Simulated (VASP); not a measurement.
ZnPt:

```
Pt Zn
1.0
     2.86400    0.00000    0.00000
     0.00000    2.86400    0.00000
     0.00000    0.00000    3.51000
Pt Zn
1 1
Cartesian
  0.0000 0.0000 0.0000
  1.4320 1.4320 1.7550
```

| Property | Result |
| --- | --- |
| Program | VASP 6.6.1 |
| Task | relaxation of cell and atoms |
| Functional | r2SCAN |
| Dispersion | D4 |
| Potentials or basis | VASP PAW PBE potentials, release 64 (Pt, Zn) |
| Cutoff | 600 eV |
| k mesh | 9 × 9 × 8 |
| Occupations | methfessel-paxton, width 0.1 eV |
| Spin | no spin polarisation |

At the start: pressure -4.2 GPa; volume 14.40 Å³/atom.

Q: Where does the relaxation end?

A: Over 6 steps the energy falls by 5.2 meV/atom and the volume is 14.07 Å³/atom (-2.2 %); space group P4/mmm (No. 123, to 0.05 Å).

Step by step:
```tsv
step	energy change (eV)	largest force (eV/Å)	pressure (GPa)	volume (Å³)
1	0.0000	0.0000	-4.24	28.79
2	0.0101	0.0000	7.46	27.23
3	-0.0095	0.0000	0.28	28.13
4	-0.0095	0.0000	0.11	28.15
5	-0.0102	0.0000	0.05	28.15
6	-0.0104	0.0000	0.02	28.14
```

Final structure:
```cif
data_structure
_symmetry_space_group_name_H-M 'P 1'
_symmetry_Int_Tables_number 1
_cell_length_a 2.8536
_cell_length_b 2.8536
_cell_length_c 3.4562
_cell_angle_alpha 90.000
_cell_angle_beta 90.000
_cell_angle_gamma 90.000
_cell_volume 28.14
loop_
_atom_site_label
_atom_site_type_symbol
_atom_site_fract_x
_atom_site_fract_y
_atom_site_fract_z
_atom_site_occupancy
Pt1 Pt 0.00000 0.00000 0.00000 1
Zn1 Zn 0.50000 0.50000 0.50000 1
```

Caveat: the PAW data sets were made with another functional, which shifts forces and pressure a little; pairwise dispersion overbinds metals, which lowers pressure and volume.

The r2SCAN+D4 cell relaxation behind this (2 atoms in its input) needed 8.3 min of wall time on one MPI rank of AMD EPYC 7R13 (Zen 3). The command was `mpirun -np 1 vasp_std > vasp.out`. The host was shared with other jobs.
